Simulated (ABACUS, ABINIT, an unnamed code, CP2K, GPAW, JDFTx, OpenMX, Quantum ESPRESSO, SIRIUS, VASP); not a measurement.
Zr: programs and potentials compared

```
Zr
1.0
     3.23200    0.00000    0.00000
    -1.61600    2.79899    0.00000
     0.00000    0.00000    5.14700
Zr
2
Cartesian
  1.6160 0.9330 3.8603
  0.0000 1.8660 1.2868
```

Alike in all runs: task single point; functional PBE; k mesh 9 × 9 × 5; occupations fermi-dirac, width 0.05 eV; no spin polarisation; no spin-orbit coupling. Pressure is positive in compression and, in plane waves, holds the error of the finite cutoff, which the unnamed code's Pulay term estimates and takes out.

| program and potentials | plane-wave cutoff (eV) | notes | pressure (GPa) |
| --- | --- | --- | --- |
| JDFTx, PseudoDojo-SR-PBE-0.5-standard | 898 | - | 0.58 |
| Quantum ESPRESSO, SSSP 1.3 efficiency PBE | 748 | - | 0.44 |
| OpenMX, OpenMX 2013 PBE set, Zr7.0-s3p2d2, grid cutoff 400 Ry | - | atomic basis | 1.39 |
| unnamed code, all-electron LAPW, scalar-relativistic | - | - | 0.50 |
| OpenMX, OpenMX 2013 PBE set, Zr7.0-s3p2d2, grid cutoff 350 Ry | - | atomic basis | 1.43 |
| CP2K, POTENTIAL_UZH Zr GTH-PBE-q12; TZVP-MOLOPT-PBE-GTH basis | - | atomic basis | 1.20 |
| unnamed code, unnamed-code PAW (earlier soft set) | 420 | - | 0.51 |
| SIRIUS, PseudoDojo 0.4.1 PBE standard (scalar relativistic) | 915 | - | 0.59 |
| ABACUS, PseudoDojo NC SR 0.4.1 PBE standard, plane waves | 898 | - | 0.57 |
| ABINIT, JTH PAW PBE v2.0 | 463 | - | 0.41 |
| VASP, PBE PAW files Zr_sv, 520 eV | 520 | - | 0.49 |
| GPAW, GPAW PAW data sets (gpaw-data 1.2.1) | 600 | - | 0.15 |

The pressure spans 0.15 (GPAW, GPAW PAW data sets (gpaw-data 1.2.1)) to 1.43 GPa (OpenMX, OpenMX 2013 PBE set, Zr7.0-s3p2d2, grid cutoff 350 Ry), with all-electron results at 0.50. Rows in atomic bases carry the error of their basis and grid, which can be large.

The functional is the same throughout but for its coding, so the spread measures potentials, basis and numerics; runs on potential files found faulty are left out.

All the runs put this hcp cell under slight compression, so PBE would prefer a somewhat larger volume. Because partly filled bonding d states make zirconium fairly stiff, pressures this small correspond to only a slight volume strain.

The three PseudoDojo runs, at 0.57 to 0.59 GPa, agree more closely with one another than with the all-electron 0.50 GPa. This suggests that their common offset comes mainly from the potential rather than from the programs. GPAW, at 0.15 GPa, is the outlier among the plane-wave runs; its data set or residual Pulay stress could be responsible.

The atomic-basis runs all lie higher, at 1.20 to 1.43 GPa. Refining the OpenMX grid lowers its pressure only from 1.43 to 1.39 GPa, so grid spacing is probably not the main cause there. Incomplete flexibility of the localised orbitals and differences in the potentials both remain possible. A single pressure does not show whether the axial ratio is relaxed, since opposing stresses along a and c can cancel in the average.

Cost (inputs of 2 atoms): PBE single point in Quantum ESPRESSO, 24 s on one thread. The times give a sense of scale. The hosts were shared, so the times are rough. The unnamed code was a development build. Quantum ESPRESSO was version 7.5.
